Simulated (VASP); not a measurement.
A run of VASP 6.6.1 is set up as follows.

The input run.py:

```python
from ase.calculators.vasp import Vasp
from ase.dft.bandgap import bandgap
from ase.io import read

atoms = read('HfTe2.cif', primitive_cell=True, subtrans_included=False)
calc = Vasp(
    directory='calc',
    xc='pbe',
    pp='PBE',
    setups='gw',
    prec='Accurate',
    encut=550,
    ediff=1e-06,
    ismear=0,
    sigma=0.05,
    lreal=False,
    lasph=True,
    nelm=100,
    algo='Normal',
    isif=2,
    lwave=False,
    lcharg=False,
    kpts=[8, 8, 4],
    gamma=True,
    nbands=19,
)
atoms.calc = calc

print('energy (eV):', atoms.get_potential_energy())
print('free energy (eV):', atoms.get_potential_energy(force_consistent=True))
print('forces (eV/A):')
print(atoms.get_forces())
print('stress (eV/A^3, Voigt):', atoms.get_stress())
print('Fermi level (eV):', calc.get_fermi_level())
gap, top, bottom = bandgap(calc)
print('band gap (eV):', gap, 'from (spin, k, band)', top, 'to', bottom)
```

The input HfTe2.cif:

```cif
data_HfTe2
_cell_length_a 3.99240015
_cell_length_b 3.99240015
_cell_length_c 7.03236271
_cell_angle_alpha 90.00000000
_cell_angle_beta 90.00000000
_cell_angle_gamma 120.00000000
_space_group_name_H-M_alt 'P-3m1'
_space_group_name_Hall '-P 3 2"'
_space_group_IT_number 164
loop_
_space_group_symop_operation_xyz
'x,y,z'
'-x,-y,-z'
'-y,x-y,z'
'y,-x+y,-z'
'-x+y,-x,z'
'x-y,x,-z'
'y,x,-z'
'-y,-x,z'
'x-y,-y,-z'
'-x+y,y,z'
'-x,-x+y,-z'
'x,x-y,z'
loop_
_atom_site_label
_atom_site_type_symbol
_atom_site_symmetry_multiplicity
_atom_site_Wyckoff_symbol
_atom_site_fract_x
_atom_site_fract_y
_atom_site_fract_z
_atom_site_occupancy
Hf1 Hf 1 a 0.0000000000 0.0000000000 0.0000000000 1
Te1 Te 2 d 0.6666666667 0.3333333333 0.7526993500 1
```

Potentials or basis: VASP PAW PBE potentials, release 64 (Hf_sv_GW, Te_GW).

Command:

```sh
$ python run.py
```

(1) Predict the band gap on the k mesh.

(2) Predict the largest force.

Results:

(1) none (metal or under the smearing width).

(2) 0.211 eV/Å.

Cost: the PBE single point behind this (3 atoms in its input) took 61 s on one MPI rank of Intel Xeon Platinum 8559C (Emerald Rapids). The host was shared with other jobs, which can slow a run.
